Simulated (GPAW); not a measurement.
**DyTe in GPAW: convergence with k mesh**

Input of the first run (k mesh 2 × 2 × 2); the others differ in this setting and in those tied to it:

The input run.py:

```python
from ase.dft.bandgap import bandgap
from ase.io import read, write
from ase.units import GPa
from gpaw import GPAW, PW

atoms = read('POSCAR')
atoms.set_initial_magnetic_moments([5.0, 0.0])

calc = GPAW(mode=PW(800),
            xc='PBE',
            kpts={'size': (2, 2, 2), 'gamma': True},
            occupations={'name': 'fermi-dirac', 'width': 0.05},
            nbands=27,
            convergence={'density': 1e-05, 'energy': 1e-05},
            maxiter=100,
            txt='gpaw.txt')
atoms.calc = calc
energy = atoms.get_potential_energy()
forces = atoms.get_forces()
stress = atoms.get_stress()
calc.write('gs.gpw')
write('result.traj', atoms)
print(f'Energy: {energy:.6f} eV')
print('Forces (eV/A):')
print(forces.round(4))
print('Stress (GPa):', (stress / GPa).round(3))
print('Moments:', calc.get_magnetic_moments().round(3))
print('Fermi level:', round(calc.get_fermi_level(), 4), 'eV')
print(f'Gap: {bandgap(calc)[0]:.4f} eV, direct: {bandgap(calc, direct=True)[0]:.4f} eV')
```

File POSCAR:

```
DyTe
1.0
    0.0000000000      3.0460000000      3.0460000000
    3.0460000000      0.0000000000      3.0460000000
    3.0460000000      3.0460000000      0.0000000000
Dy Te
1 1
Direct
    0.0000000000      0.0000000000      0.0000000000
    0.5000000000      0.5000000000      0.5000000000
```

Potentials or basis: GPAW PAW data sets (gpaw-data 1.2.1), pw.

Run with:

```bash
$ OMP_NUM_THREADS=1 python run.py
```

Hardware: 1 thread of Arm Neoverse V1, with other jobs on the host.

| k mesh | energy less the tightest run, at zero smearing (meV/atom) | pressure (GPa) | largest site moment (μB) | SCF cycles | CPU time (s) | peak memory (GiB) |
| --- | --- | --- | --- | --- | --- | --- |
| 2 × 2 × 2 | 241.27 | 5.32 | 4.60 | 18 | 31 | 0.22 |
| 3 × 3 × 3 | -15.31 | 4.62 | 4.46 | 15 | 32 | 0.22 |
| 4 × 4 × 4 | -2.30 | 4.64 | 4.41 | 18 | 60 | 0.23 |
| 5 × 5 × 5 | 0.81 | 4.54 | 4.44 | 18 | 73 | 0.24 |
| 6 × 6 × 6 | -0.94 | 4.55 | 4.43 | 16 | 110 | 0.26 |
| 7 × 7 × 7 | 0.95 | 4.60 | 4.42 | 17 | 130 | 0.27 |
| 8 × 8 × 8 | 0.25 | 4.59 | 4.43 | 17 | 180 | 0.3 |
| 10 × 10 × 10 | 0.00 | 4.56 | 4.44 | 16 | 290 | 0.36 |

Against the tightest run, the energy stays within 1 meV/atom from 5 × 5 × 5 on; the pressure stays within 0.1 GPa from 3 × 3 × 3 on; the largest site moment stays within 0.02 μB from 5 × 5 × 5 on. Meshes of other sizes hit other points, so gaps and Fermi surfaces needn't settle smoothly. The tightest run that finished is the yardstick and may itself not be fully converged.

Caveat, for the tightest run too: one-centre terms of the f shell are cut off; the magnetic or orbital state may not be the lowest; spin-orbit coupling is left out, which moves the levels of the heavy elements; without U or exact exchange the f levels are misplaced, which can close gaps and shift moments and volumes. The state reached can hang on the start; a lower one may exist.
